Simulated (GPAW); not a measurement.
# Al2O3 (P1) in GPAW: further runs

The runs below take Al2O3 through dielectric tensor, with AM05, LDA.

Program: GPAW 26.7.0. These are calculated values, not measurements. Logs are shortened: lines on timing, memory, paths and dates and some standing lists are left out, and cuts for length are marked. The log counts tension as positive stress, the text compression.

## (1) The cell of the first run

The typed cell holds 5 atoms: a = 2.884 Å, b = 2.884 Å, c = 9.337 Å, α = 90.00°, β = 90.00°, γ = 120.00°.

The cell comes from a database or a generator and needn't be the stable form of this composition.

## (2) Dielectric tensor, AM05 (all O atoms moved 0.04 Å in one direction)

Input file run.py:

```python
import numpy as np
from ase import Atoms
from ase.dft.bandgap import bandgap
from ase.io import write
from gpaw import GPAW, PW, setup_paths
from gpaw.response.df import DielectricFunction

setup_paths.insert(0, '.')

atoms = Atoms(['Al', 'Al', 'O', 'O', 'O'],
              cell=[[2.88432495, 0.0, 0.0],
                    [-1.44216247, 2.49789868, 0.0],
                    [0.0, 0.0, 9.33675446]],
              scaled_positions=[[0.00165321, 0.99416113, 0.15146605],
                                [0.00165321, 0.99416113, 0.85148139],
                                [0.33223119, 0.67055925, 0.22133444],
                                [0.66556453, 0.33722591, 0.99901752],
                                [0.33223119, 0.67055925, 0.7767006]],
              pbc=True)

calc = GPAW(mode=PW(600),
            xc='AM05',
            kpts={'size': (9, 9, 3), 'gamma': True},
            occupations={'name': 'fermi-dirac', 'width': 0.001},
            nbands=24,
            convergence={'density': 1e-06},
            maxiter=150,
            txt='gpaw.txt')
atoms.calc = calc
energy = atoms.get_potential_energy()
calc.write('gs.gpw')
write('result.traj', atoms)
print(f'Energy: {energy:.6f} eV')
print('Fermi level:', round(calc.get_fermi_level(), 4), 'eV')
print(f'Gap: {bandgap(calc)[0]:.4f} eV, direct: {bandgap(calc, direct=True)[0]:.4f} eV')

for size in [(8, 8, 2)]:
    name = 'x'.join(str(n) for n in size)
    dense = calc.fixed_density(kpts={'size': size, 'gamma': True},
                               nbands=58, convergence={'bands': 52, 'eigenstates': 1e-7},
                               update_fermi_level=True, txt=f'dense-{name}.txt')
    dense.write(f'{name}.gpw', mode='all')
    df = DielectricFunction(f'{name}.gpw', frequencies=np.array([0.0]), hilbert=False, eta=0.001,
                            ecut=80, nbands=52, intraband=False, txt=f'df-{name}.txt')
    for xc in ['RPA']:
        for direction in ['x', 'y', 'z', [0, 1, 1], [1, 0, 1], [1, 1, 0]]:
            e0, e = df.get_macroscopic_dielectric_constant(xc=xc, direction=direction)
            print(f'{name} {xc} {direction}: {e0:.4f} without, {e:.4f} with local fields')
```

Potentials or basis: PAW data sets generated in the run's folder for this functional, pw.

Launch:

```
gpaw-setup -f AM05 Al O
OMP_NUM_THREADS=1 python run.py
```

gpaw.txt:

```text
__  _  _
 | _ |_)|_||  |
 |__||  | ||/\| - 26.7.0

Input parameters:
  mode=PW(ecut=600.0),
  convergence={'density': 1e-06},
  kpts=MonkhorstPack(size=(9, 9, 3), gamma=True),
  maxiter=150,
  nbands=24,
  occupations=Occupations(name='fermi-dirac', width=0.001),
  xc=XC(name='AM05')

Diagonalizing LCAO Hamiltonian
Converting LCAO to pw mode

              O
        Al

           O

           O
        Al

Atoms  # Å, Bohr magnetons
|   | symbol |         x |        y |        z |    initial magnetic moments |
|---|--------|-----------|----------|----------|-----------------------------|
| 0 |     Al | -1.428973 | 2.483314 | 1.414201 | ( 0.0000,  0.0000,  0.0000) |
| 1 |     Al | -1.428973 | 2.483314 | 7.950073 | ( 0.0000,  0.0000,  0.0000) |
| 2 |      O | -0.008793 | 1.674989 | 2.066545 | ( 0.0000,  0.0000,  0.0000) |
| 3 |      O |  1.433370 | 0.842356 | 9.327581 | ( 0.0000,  0.0000,  0.0000) |
| 4 |      O | -0.008793 | 1.674989 | 7.251863 | ( 0.0000,  0.0000,  0.0000) |

Unit cell  # Å
| periodic |         x |        y |        z |  lengths |     angles |
|----------|-----------|----------|----------|----------|------------|
|      yes |  2.884325 | 0.000000 | 0.000000 | 2.884325 |  90.000000 |
|      yes | -1.442162 | 2.497899 | 0.000000 | 2.884325 |  90.000000 |
|      yes |  0.000000 | 0.000000 | 9.336754 | 9.336754 | 120.000000 |

Number of symmetries: 1
Symmetry operations  # r_c * U_cc + t_c -> r_c
|   | kind |            matrix            |
|---|------|------------------------------|
| 0 |  E   |  1, 0, 0,  0, 1, 0,  0, 0, 1 |

BZ-sampling:
  Number of BZ points: 243
  Number of IBZ points: 122

  Monkhorst-Pack size: [9, 9, 3]
  Monkhorst-Pack shift: [0, 0, 0]

K-points  # in reciprocal-cell coordinates
|     |                                coordinates |     weight |
|-----|--------------------------------------------|------------|
|   0 | (  0.00000000,   0.00000000,   0.00000000) | 0.00411523 |
|   1 | (  0.00000000,   0.00000000,   0.33333333) | 0.00823045 |
|   2 | (  0.00000000,   0.11111111,  -0.33333333) | 0.00823045 |
|   3 | (  0.00000000,   0.11111111,   0.00000000) | 0.00823045 |
|   4 | (  0.00000000,   0.11111111,   0.33333333) | 0.00823045 |
|   5 | (  0.00000000,   0.22222222,  -0.33333333) | 0.00823045 |
|   6 | (  0.00000000,   0.22222222,   0.00000000) | 0.00823045 |
|   7 | (  0.00000000,   0.22222222,   0.33333333) | 0.00823045 |
|   8 | (  0.00000000,   0.33333333,  -0.33333333) | 0.00823045 |
|   9 | (  0.00000000,   0.33333333,   0.00000000) | 0.00823045 |
| ... |                                            |            |
| 121 | (  0.44444444,   0.44444444,   0.33333333) | 0.00823045 |

Plane wave coefficients: 2259
Cutoff: 600.0 eV

Spin-components: 1 (collinear spins)
Bands:           24
Projectors:      25
Spin-degeneracy: 2
Datatype:        complex128

Parallelization:
  kpt:    1
  domain: 1
  band:   1

Density:
  Valence electrons: 24.0
  Components: 1
  Grid points: [18 18 54]
  Charge: 0.0  # |e|

Potential:
  Grid points: [18 18 54]

species:
  Al:
    name:    Aluminium
    Z:       13.0
    valence: 3
    core:    10
    charge:  0.0  # [|e|]
    compensation charges:
      type: gauss
      rc: 0.34  # [Å]
      lmax: 2
    cutoffs:
      filter: 1.91  # [Å]
      core: 2.36  # [Å]
    projectors
    | kind |    occ | energy [eV] | rcut [Å] |
    |------|--------|-------------|----------|
    |   3s |  2.000 |      -7.679 |    1.085 |
    |   3p |  1.000 |      -2.667 |    1.085 |
    |    s |        |      19.533 |    1.085 |
    |    p |        |      24.545 |    1.085 |
    |    d |        |       0.000 |    1.085 |

    Using partial waves for Al as LCAO basis

  O:
    name:    Oxygen
    Z:       8.0
    valence: 6
    core:    2
    charge:  0.0  # [|e|]
    compensation charges:
      type: gauss
      rc: 0.21  # [Å]
      lmax: 2
    cutoffs:
      filter: 1.17  # [Å]
      core: 0.83  # [Å]
    projectors
    | kind |    occ | energy [eV] | rcut [Å] |
    |------|--------|-------------|----------|
    |   2s |  2.000 |     -23.729 |    0.688 |
    |   2p |  4.000 |      -8.955 |    0.598 |
    |    s |        |       3.482 |    0.688 |
    |    p |        |      18.256 |    0.598 |
    |    d |        |       0.000 |    0.619 |

    Using partial waves for O as LCAO basis

Reference energy: -19252.683563  # eV

eigensolver:
  PPCG
  Converge bands: occupied
  niter=2

density mixing:
  MSR1-Mixer
  Pratt-step length: 0.05
  Maximum mixing coefficient: 0.75
  Old densities: 10
  SVD Regularization: 0.005
  Good broyden scale: 1.0
  Trust region scale: 1.0
  Backstep threshold: 4.0
  History deletion threshold: 6.0
  Fourier metric: weight=20.0, sigma=0.015

occupation numbers:
  Fermi-Dirac:
    width: 0.0010  # eV

poisson solver:
  ecut: 4800.0  # eV

xc functional:
  name: AM05 with 2 nearest neighbor stencil

convergence criteria:
- Maximum integral of absolute [dens]ity change: 1e-06 electrons / valence electron
- Maximum [total energy] change in last 3 cyles: 0.0005 eV / valence electron
- Maximum integral of absolute [eigenst]ate change: 4e-08 eV^2 / valence electron
maximum number of iterations: 150

SCF iterations
|iter     | |      energy | eigst |  dens |
|---------|-|-------------|-------|-------|
|iter:   1| |  -40.874854 | -0.01 |       |
|iter:   2| |  -39.950197 | -2.08 | -0.72 |
|iter:   3| |  -37.316167 | -1.10 | -0.77 |
|iter:   4| |  -37.347115 | -2.95 | -1.35 |
|iter:   5| |  -37.366943 | -3.14 | -1.63 |
|iter:   6| |  -37.364984 | -4.12 | -2.31 |
|iter:   7| |  -37.365121c| -5.47 | -2.82 |
|iter:   8| |  -37.365152c| -6.23 | -3.21 |
|iter:   9| |  -37.365153c| -7.40c| -3.99 |
|iter:  10| |  -37.365153c| -8.39c| -4.42 |
|iter:  11| |  -37.365153c| -7.99c| -4.83 |
|iter:  12| |  -37.365153c| -8.93c| -5.45 |
|iter:  13| |  -37.365153c|-10.07c| -6.21c|

Converged in 13 steps
Energy contributions relative to reference atoms: (reference = -19252.683563)

Energy contributions:
  Kinetic:          37.712532
  Coulomb:         -34.330481
  Zero:              0.461777
  External:          0.000000
  Xc:              -41.208981
  Entropy:          -0.000000
  Spinorbit:         0.000000
  ----------------------------
  Free energy:     -37.365153
  Extrapolated:    -37.365153

dipole moment: (-14.679518, 8.432419, 25.783836)  # |e|*Ang

Fermi level: 1.875
Eigenvalues  # (at kpt = [0.000, 0.000, 0.000])
| band index |      eig [eV] | occ [0-2] |
|------------|---------------|-----------|
|          0 |       -17.682 |     2.000 |
|        ... |               |           |
|          4 |        -1.216 |     2.000 |
|          5 |        -0.805 |     2.000 |
|          6 |        -0.700 |     2.000 |
|          7 |        -0.209 |     2.000 |
|          8 |        -0.130 |     2.000 |
|          9 |         0.457 |     2.000 |
[... 8 lines left out ...]
|         18 |        15.594 |     0.000 |
|         19 |        15.631 |     0.000 |
|        ... |               |           |
|         23 |        17.727 |     0.000 |

Gap: 4.780 eV
Transition (v -> c):
  (s=0, k=30, n=11, [0.11, 0.11, 0.00]) -> (s=0, k=0, n=12, [0.00, 0.00, 0.00])
Direct/indirect transitions are different
Direct gap: 5.035 eV
Transition at: (s=0, k=0, n=11, [0.00, 0.00, 0.00])
# Writing to gs.gpw (mode='')
```

stdout:

```text
Energy: -37.365153 eV
Fermi level: 1.8754 eV
Gap: 4.7801 eV, direct: 5.0350 eV
8x8x2 RPA x: 2.7216 without, 2.5870 with local fields
8x8x2 RPA y: 2.7358 without, 2.5995 with local fields
8x8x2 RPA z: 2.5487 without, 1.8618 with local fields
8x8x2 RPA [0, 1, 1]: 2.6423 without, 2.2307 with local fields
8x8x2 RPA [1, 0, 1]: 2.6351 without, 2.2243 with local fields
8x8x2 RPA [1, 1, 0]: 2.7350 without, 2.5988 with local fields
```

Wall time 4 min (1 thread of AMD EPYC 7B13 (Zen 3), shared host); peak memory 0.64 GiB.

What came out:

```yaml
Free_energy: -37.3652 eV
Band_gap_on_the_k_mesh: 4.78 eV, indirect (least direct gap 5.03 eV)
Electronic_dielectric_tensor_diagonal: 2.59, 2.60, 1.86
```

Electronic dielectric tensor:
```
2.59 0.01 0.00
0.01 2.60 0.00
0.00 0.00 1.86
```

Caveat: the long-wavelength limit can be off by a per cent or two. A k mesh can miss the band edges.

## (3) Dielectric tensor, LDA (all O atoms moved 0.04 Å in one direction)

run.py, as its differences from that of step 2:

```diff
@@ -4,6 +4,4 @@
 from ase.io import write
-from gpaw import GPAW, PW, setup_paths
+from gpaw import GPAW, PW
 from gpaw.response.df import DielectricFunction
-
-setup_paths.insert(0, '.')
 
@@ -21,3 +19,3 @@
 calc = GPAW(mode=PW(600),
-            xc='AM05',
+            xc='LDA',
             kpts={'size': (9, 9, 3), 'gamma': True},
```

Potentials or basis: the program's PAW data sets (release 1.2.1) made for this functional, pw.

Launch:

```
OMP_NUM_THREADS=1 python run.py
```

gpaw.txt:

```text
__  _  _
 | _ |_)|_||  |
 |__||  | ||/\| - 26.7.0

Input parameters:
  mode=PW(ecut=600.0),
  convergence={'density': 1e-06},
  kpts=MonkhorstPack(size=(9, 9, 3), gamma=True),
  maxiter=150,
  nbands=24,
  occupations=Occupations(name='fermi-dirac', width=0.001),
  xc=XC(name='LDA')

Diagonalizing LCAO Hamiltonian
Converting LCAO to pw mode

              O
        Al

           O

           O
        Al

Atoms  # Å, Bohr magnetons
|   | symbol |         x |        y |        z |    initial magnetic moments |
|---|--------|-----------|----------|----------|-----------------------------|
| 0 |     Al | -1.428973 | 2.483314 | 1.414201 | ( 0.0000,  0.0000,  0.0000) |
[... 153 lines left out ...]
|iter:   3| |  -40.397333 | -1.09 | -0.76 |
|iter:   4| |  -40.376794 | -3.06 | -1.34 |
|iter:   5| |  -40.375688 | -3.39 | -1.64 |
|iter:   6| |  -40.373518c| -4.22 | -2.37 |
|iter:   7| |  -40.373528c| -5.76 | -2.88 |
|iter:   8| |  -40.373533c| -6.59 | -3.27 |
|iter:   9| |  -40.373533c| -7.59c| -4.07 |
|iter:  10| |  -40.373533c| -8.57c| -4.51 |
|iter:  11| |  -40.373533c| -8.53c| -5.00 |
|iter:  12| |  -40.373533c| -9.71c| -5.72 |
|iter:  13| |  -40.373533c|-10.67c| -6.49c|

Converged in 13 steps
Energy contributions relative to reference atoms: (reference = -19240.566820)

Energy contributions:
  Kinetic:          35.490710
  Coulomb:         -32.316546
  Zero:              0.425473
  External:          0.000000
  Xc:              -43.973170
  Entropy:          -0.000000
  Spinorbit:         0.000000
  ----------------------------
  Free energy:     -40.373533
  Extrapolated:    -40.373533

dipole moment: (-14.767944, 8.482714, 25.727163)  # |e|*Ang

Fermi level: 1.600
Eigenvalues  # (at kpt = [0.000, 0.000, 0.000])
| band index |      eig [eV] | occ [0-2] |
|------------|---------------|-----------|
|          0 |       -17.866 |     2.000 |
|        ... |               |           |
|          4 |        -1.527 |     2.000 |
|          5 |        -1.118 |     2.000 |
|          6 |        -1.013 |     2.000 |
|          7 |        -0.520 |     2.000 |
|          8 |        -0.441 |     2.000 |
|          9 |         0.145 |     2.000 |
[... 8 lines left out ...]
|         18 |        15.155 |     0.000 |
|         19 |        15.180 |     0.000 |
|        ... |               |           |
|         23 |        17.338 |     0.000 |

Gap: 4.721 eV
Transition (v -> c):
  (s=0, k=30, n=11, [0.11, 0.11, 0.00]) -> (s=0, k=0, n=12, [0.00, 0.00, 0.00])
Direct/indirect transitions are different
Direct gap: 4.991 eV
Transition at: (s=0, k=0, n=11, [0.00, 0.00, 0.00])
# Writing to gs.gpw (mode='')
```

stdout:

```text
Energy: -40.373533 eV
Fermi level: 1.6004 eV
Gap: 4.7212 eV, direct: 4.9910 eV
8x8x2 RPA x: 2.7463 without, 2.6114 with local fields
8x8x2 RPA y: 2.7609 without, 2.6242 with local fields
8x8x2 RPA z: 2.5696 without, 1.8770 with local fields
8x8x2 RPA [0, 1, 1]: 2.6653 without, 2.2507 with local fields
8x8x2 RPA [1, 0, 1]: 2.6579 without, 2.2441 with local fields
8x8x2 RPA [1, 1, 0]: 2.7601 without, 2.6235 with local fields
```

Wall time 4.1 min (1 thread of AMD EPYC 7B13 (Zen 3), shared host); peak memory 0.64 GiB.

Results:

| Item | Value |
| --- | --- |
| Free energy | -40.3735 eV |
| Band gap on the k mesh | 4.72 eV, indirect (least direct gap 4.99 eV) |
| Electronic dielectric tensor (diagonal) | 2.61, 2.62, 1.88 |

Electronic dielectric tensor:
```
2.61 0.01 0.00
0.01 2.62 0.00
0.00 0.00 1.88
```

Caveat: the long-wavelength limit can be off by a per cent or two. A k mesh can miss the band edges.
